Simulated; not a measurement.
# AlPt (P1): convergence with wavefunction cutoff

Aim: find how far wavefunction cutoff must go before the results for AlPt settle, at PBE. This setting moves, with any that are tied to it; all else stays.

Everything below comes from runs of the program. Logs are shortened: lines on timing, memory, paths and dates and some standing lists are left out, and cuts for length are marked.

## (1) The cell of the first run

The typed cell holds 2 atoms: a = 3.092 Å, b = 3.092 Å, c = 3.092 Å, α = 90.00°, β = 90.00°, γ = 90.00°.

The cell comes from a database or a generator and needn't be the stable form of this composition.

The cell isn't the ideal one: atoms moved at random, drawn with an rms of 0.05 Å.

## (2) With wavefunction cutoff 400 eV

input.yaml

```yaml
crystal:
  lattice:
    - [3.091546, 0.0, 0.0]
    - [0.0, 3.091546, 0.0]
    - [0.0, 0.0, 3.091546]
  atoms:
    - { symbol: Pt, position: [0.506285, 0.519695, 0.490674] }
    - { symbol: Al, position: [-0.000984, -0.005282, 0.003854] }
hamiltonian:
  xc: pbe
  pseudopotentials: { kind: nc, accuracy: standard }
kpoints:
  mp_grid: { grid: [6, 6, 6] }
scf:
  occupations: { method: gaussian, width: 0.05 }
output:
  forces: true
  stress: true
  eigenvalues: true
basis:
  ecutwfc: "400 eV"
```

Potentials or basis: PseudoDojo standard (PBE files).

On the command line:

```sh
> dft run input.yaml --threads 2 --pin off --max-ram 5632MiB --backend cpu --events-out ev --progress --plain --runs-dir out
```

It took 1.9 s on 2 threads of Arm Neoverse V2, shared host; peak memory 0.28 GiB.

What came out:

| Item | Value |
| --- | --- |
| Free energy | -3604.7368 eV |
| Pressure | 2.4 GPa |
| Largest force | 0.415 eV/Å |
| Band gap on the k mesh | none (metal or under the smearing width) |

## (3) With wavefunction cutoff 500 eV

input.yaml: that of step 2 with these lines changed.

```diff
@@ -20,2 +20,2 @@
 basis:
-  ecutwfc: "400 eV"
+  ecutwfc: "500 eV"
```

Potentials or basis: PseudoDojo standard (PBE files).

On the command line:

```sh
> dft run input.yaml --threads 2 --pin off --max-ram 5632MiB --backend cpu --events-out ev --progress --plain --runs-dir out
```

It took 2.4 s on 2 threads of Arm Neoverse V2, shared host; peak memory 0.29 GiB.

Results:

```yaml
Free_energy: -3612.2388 eV
Pressure: 2.0 GPa
Largest_force: 0.367 eV/Å
Band_gap_on_the_k_mesh: none (metal or under the smearing width)
```

## (4) With wavefunction cutoff 600 eV

input.yaml: that of step 3 with these lines changed.

```diff
@@ -20,2 +20,2 @@
 basis:
-  ecutwfc: "500 eV"
+  ecutwfc: "600 eV"
```

On the command line:

```sh
> dft run input.yaml --threads 2 --pin off --max-ram 5632MiB --backend cpu --events-out ev --progress --plain --runs-dir out
```

It took 3.4 s on 2 threads of Arm Neoverse V2, shared host; peak memory 0.31 GiB.

Results:

| Property | Result |
| --- | --- |
| Free energy | -3615.8981 eV |
| Pressure | 1.0 GPa |
| Largest force | 0.359 eV/Å |
| Band gap on the k mesh | none (metal or under the smearing width) |

## (5) With wavefunction cutoff 700 eV

input.yaml: that of step 4 with these lines changed.

```diff
@@ -20,2 +20,2 @@
 basis:
-  ecutwfc: "600 eV"
+  ecutwfc: "700 eV"
```

On the command line:

```sh
> dft run input.yaml --threads 2 --pin off --max-ram 5632MiB --backend cpu --events-out ev --progress --plain --runs-dir out
```

It took 4.3 s on 2 threads of Arm Neoverse V2, shared host; peak memory 0.33 GiB.

Results:

```
Free energy            : -3617.5527 eV
Pressure               : 0.7 GPa
Largest force          : 0.352 eV/Å
Band gap on the k mesh : none (metal or under the smearing width)
```

## (6) With wavefunction cutoff 850 eV

input.yaml: that of step 5 with these lines changed.

```diff
@@ -20,2 +20,2 @@
 basis:
-  ecutwfc: "700 eV"
+  ecutwfc: "850 eV"
```

Potentials or basis: PseudoDojo standard (PBE files).

On the command line:

```sh
> dft run input.yaml --threads 2 --pin off --max-ram 5632MiB --backend cpu --events-out ev --progress --plain --runs-dir out
```

It took 5.1 s on 2 threads of Arm Neoverse V2, shared host; peak memory 0.36 GiB.

It converged, with:

| Quantity | Value |
| --- | --- |
| Free energy | -3618.3387 eV |
| Pressure | 0.4 GPa |
| Largest force | 0.351 eV/Å |
| Band gap on the k mesh | none (metal or under the smearing width) |

## (7) With wavefunction cutoff 1000 eV

input.yaml: that of step 6 with these lines changed.

```diff
@@ -20,2 +20,2 @@
 basis:
-  ecutwfc: "850 eV"
+  ecutwfc: "1000 eV"
```

On the command line:

```sh
> dft run input.yaml --threads 2 --pin off --max-ram 5632MiB --backend cpu --events-out ev --progress --plain --runs-dir out
```

It took 6.4 s on 2 threads of Arm Neoverse V2, shared host; peak memory 0.39 GiB.

It converged, with:

- Free energy: -3618.4695 eV
- Pressure: 0.4 GPa
- Largest force: 0.352 eV/Å
- Band gap on the k mesh: none (metal or under the smearing width)

## (8) With wavefunction cutoff 1200 eV

input.yaml: that of step 7 with these lines changed.

```diff
@@ -20,2 +20,2 @@
 basis:
-  ecutwfc: "1000 eV"
+  ecutwfc: "1200 eV"
```

On the command line:

```sh
> dft run input.yaml --threads 2 --pin off --max-ram 5632MiB --backend cpu --events-out ev --progress --plain --runs-dir out
```

Wall time 8.4 s (2 threads of Arm Neoverse V2, shared host); peak memory 0.38 GiB.

Results (log left out):

```
Free energy            : -3618.4793 eV
Pressure               : 0.4 GPa
Largest force          : 0.351 eV/Å
Band gap on the k mesh : none (metal or under the smearing width)
```

## (9) With wavefunction cutoff 1400 eV

input.yaml: that of step 8 with these lines changed.

```diff
@@ -20,2 +20,2 @@
 basis:
-  ecutwfc: "1200 eV"
+  ecutwfc: "1400 eV"
```

Potentials or basis: PseudoDojo standard (PBE files).

On the command line:

```sh
> dft run input.yaml --threads 2 --pin off --max-ram 5632MiB --backend cpu --events-out ev --progress --plain --runs-dir out
```

Run time: 11 s. Hardware: 2 threads of Arm Neoverse V2, shared host; peak memory 0.43 GiB.

It converged, with:

```yaml
Free_energy: -3618.4799 eV
Pressure: 0.4 GPa
Largest_force: 0.351 eV/Å
Band_gap_on_the_k_mesh: none (metal or under the smearing width)
```

## (10) With wavefunction cutoff 1700 eV

input.yaml: that of step 9 with these lines changed.

```diff
@@ -20,2 +20,2 @@
 basis:
-  ecutwfc: "1400 eV"
+  ecutwfc: "1700 eV"
```

Potentials or basis: PseudoDojo standard (PBE files).

On the command line:

```sh
> dft run input.yaml --threads 2 --pin off --max-ram 5632MiB --backend cpu --events-out ev --progress --plain --runs-dir out
```

The log of the run:

```text
Warning: RAYON_NUM_THREADS=2 ignored (pool sized by the plan → 2); use --threads N
Engine: dft, aarch64-unknown-linux-gnu
Pseudopotentials: kind: nc
Pseudopotential: Pt, nc, valence charge 18, recommended cutoff 1142.878222 eV (normal), Pt.nc.paw (PseudoDojo's, or run here from an input of PseudoDojo's; its table is named by hamiltonian.pseudopotentials.accuracy)
Pseudopotential: Al, nc, valence charge 3, recommended cutoff 544.227725 eV (normal), Al.nc.paw (PseudoDojo's, or run here from an input of PseudoDojo's; its table is named by hamiltonian.pseudopotentials.accuracy)
Functional definition: PBE
  parameter kappa = 0.804
  parameter beta = 0.06672455060314922
  exchange = pbe_x(kappa = kappa, mu = beta*pi^2/3)
  correlation = pbe_c(beta = beta)
Crystal: 2 atoms, lattice volume = 29.548 Å³
Basis set: ecut = 1700 eV, 4729 PW (Γ), exchange–correlation on 90×90×90 points (8 copies of the dense FFT grid, shifted against one another)
Bands: 15, of which v1, the nominal top of the filled ones, is band 11 counted from 1 (10 counted from 0)
Symmetry: 1 space group operations
Space group: P1 (ITA 1), of the structure as read, at distance tolerance 3.1e-5 Å
k-points: 112 of 216 (time reversal used)
Non-local potential: Pt, projectors of the file, l = 0: 2, l = 1: 2, l = 2: 2, l = 3: 2
Non-local potential: Al, projectors of the file, l = 0: 2, l = 1: 2, l = 2: 2
Initial density: superposition of atomic densities (chi_scale 0.1, normalization cell, long waves kept (reshape's long-wave potential 0.00 eV rms))
Initial wavefunctions: pseudopotential atomic-orbital guess
Functional: x = pbe(κ = 0.804, μ = 0.2195149727645171), c = pbe(β = 0.06672455060314922)
SCF iter   1: F=—  HF=-3619.161935 eV  |F-HF|=—  |Δ(HF+E_count)|=         —  Δρ=9.07e-2  dr2=2.77e0  ethr=3.10e-3  ⟨swp⟩=4.8  Hψ=8575  notcnv=0
preconditioner: auto → none  [insulator: Δε(μ)=0.104 eV  Ē_g=9.824 eV  σ=0.050 eV  W_gap=0.86  n_scr=6 (ndim 8)  ℏωp=24.6 eV  f_vac=0.000  D(μ)=0.95/eV (n_scr^D=6)  ε∞_Penn≈7.3]
SCF iter   2: F=—  HF=-3618.848997 eV  |F-HF|=—  |Δ(HF+E_count)|=   3.13e-1  Δρ=5.73e-2  dr2=1.31e0  ethr=3.10e-3  ⟨swp⟩=3.0  Hψ=4549  notcnv=0  defer=43
SCF iter   3: F=—  HF=-3618.491316 eV  |F-HF|=—  |Δ(HF+E_count)|=   3.58e-1  Δρ=1.36e-2  dr2=3.57e-2  ethr=3.10e-3  ⟨swp⟩=2.7  Hψ=3842  notcnv=0  defer=50
SCF iter   4: F=—  HF=-3618.481054 eV  |F-HF|=—  |Δ(HF+E_count)|=   1.03e-2  Δρ=2.13e-3  dr2=1.37e-3  ethr=1.70e-4  ⟨swp⟩=2.5  Hψ=3282  notcnv=0  defer=50
SCF iter   5: F=—  HF=-3618.480686 eV  |F-HF|=—  |Δ(HF+E_count)|=   3.68e-4  Δρ=9.94e-4  dr2=2.32e-4  ethr=6.54e-6  ⟨swp⟩=1.7  Hψ=2329  notcnv=0  defer=50
SCF iter   6: F=—  HF=-3618.480638 eV  |F-HF|=—  |Δ(HF+E_count)|=   4.78e-5  Δρ=4.24e-4  dr2=4.88e-5  ethr=1.11e-6  ⟨swp⟩=2.2  Hψ=2659  notcnv=0  defer=50
SCF iter   7: F=—  HF=-3618.480565 eV  |F-HF|=—  |Δ(HF+E_count)|=   7.30e-5  Δρ=8.57e-5  dr2=1.41e-6  ethr=2.32e-7  ⟨swp⟩=2.4  Hψ=2663  notcnv=0  defer=50
SCF iter   8: F=-3618.480565 eV  HF=-3618.480565 eV  |F-HF|=5.42e-9  |Δ(HF+E_count)|=   3.97e-7  Δρ=1.13e-5  dr2=1.00e-8  ethr=4.76e-10  ⟨swp⟩=5.4  Hψ=8363  notcnv=0
SCF 1 converged in 8 iterations: F = -3618.480565 eV  dr2 = 1.00e-8
SCF converged after 8 iterations
Free energy (F): -3618.480565 eV
Harris-Foulkes:  -3618.480565 eV  (|F-HF|=5.42e-9)
Internal energy: -3618.479873 eV  (E = F + TS)
E sigma→0 (E₀):  -3618.480219 eV
Entropy (-TS):   -0.000692 eV (-0.346 meV/atom)
Fermi energy:    16.992054 eV
--- Per-component energies (eV) ---
  E_band       = -218.325057
  E_kinetic    = 1041.134657
  E_local      = -2622.664153  (includes V_loc(G=0)·N_el)
  E_nonlocal   = 226.820112
  E_hartree    = 816.174450
  E_xc         = -678.323891
  E_vxc        = -495.963699  (∫ρ·V_xc dr)
  E_ewald      = -2401.621047
  E_smearing   = -0.000692  (= −TS)
  E_closure    = -0.000000  (closes the sum)
  Σ components = -3618.480565   (vs F -3618.480565, Δ=0.00e0)
--- Forces (eV/Å), atoms counted from 1 ---
  atom   1  Pt    -0.08930990    -0.29904415     0.16103845
  atom   2  Al     0.08930529     0.29904253    -0.16103025
  max |Σ_I F_I| component: 8.20e-6 eV/Å
--- Stress (GPa, compression-positive) ---
        0.406971       0.215455      -0.115666
        0.215455       0.265023      -0.388836
       -0.115666      -0.388836       0.376324
  P = ⅓ Tr σ = 0.3494 GPa (3.494 kbar)
--- Band table (eV; the first three rows and the last of 112) ---
  k-point 0: bands = ["-81.9918", "-36.1354", "-36.1342", "-36.1313", "5.4616", "11.4225", "11.4267", "14.3655", "14.3805", "14.3827", "20.8799", "20.8803", "20.8928", "26.0324", "26.0454"]
  k-point 1: bands = ["-81.9913", "-36.1533", "-36.1334", "-36.1302", "5.9639", "11.5587", "11.5651", "13.9378", "13.9500", "14.4256", "18.6932", "21.7411", "21.7604", "25.1950", "26.4548"]
  k-point 2: bands = ["-81.9902", "-36.1911", "-36.1304", "-36.1272", "7.3578", "11.2680", "11.8509", "13.2458", "13.2603", "14.5213", "16.5081", "23.7108", "23.7180", "23.7830", "26.9893"]
  k-point 111: bands = ["-81.9855", "-36.1964", "-36.1952", "-36.1922", "10.5867", "10.5985", "10.6005", "15.6702", "15.6728", "17.6113", "18.7994", "18.8033", "18.8185", "21.8044", "22.9982"]
```

It took 13 s on 2 threads of Arm Neoverse V2, shared host; peak memory 0.51 GiB.

What came out:

* Free energy: -3618.4806 eV
* Pressure: 0.3 GPa
* Largest force: 0.351 eV/Å
* Band gap on the k mesh: none (metal or under the smearing width)

## (11) Result

```csv
wavefunction cutoff,"energy less the tightest run, at zero smearing (meV/atom)",pressure (GPa),largest force (eV/Å),SCF cycles,CPU time (s),peak memory (GiB)
400 eV,6872.70,2.37,0.415,7,3.6,0.28
500 eV,3121.12,2.03,0.367,8,4.6,0.29
600 eV,1291.28,0.96,0.359,8,6.7,0.31
700 eV,463.93,0.65,0.352,8,8.5,0.33
850 eV,70.94,0.39,0.351,8,10,0.36
1000 eV,5.54,0.36,0.352,8,13,0.39
1200 eV,0.65,0.35,0.351,8,17,0.38
1400 eV,0.33,0.35,0.351,8,21,0.43
1700 eV,0.00,0.35,0.351,8,25,0.51
```

Against the tightest run, the energy stays within 1 meV/atom from 1200 eV on; the pressure stays within 0.1 GPa from 850 eV on; the largest force stays within 0.005 eV/Å from 700 eV on. The tightest run that finished is the yardstick and may itself not be fully converged.
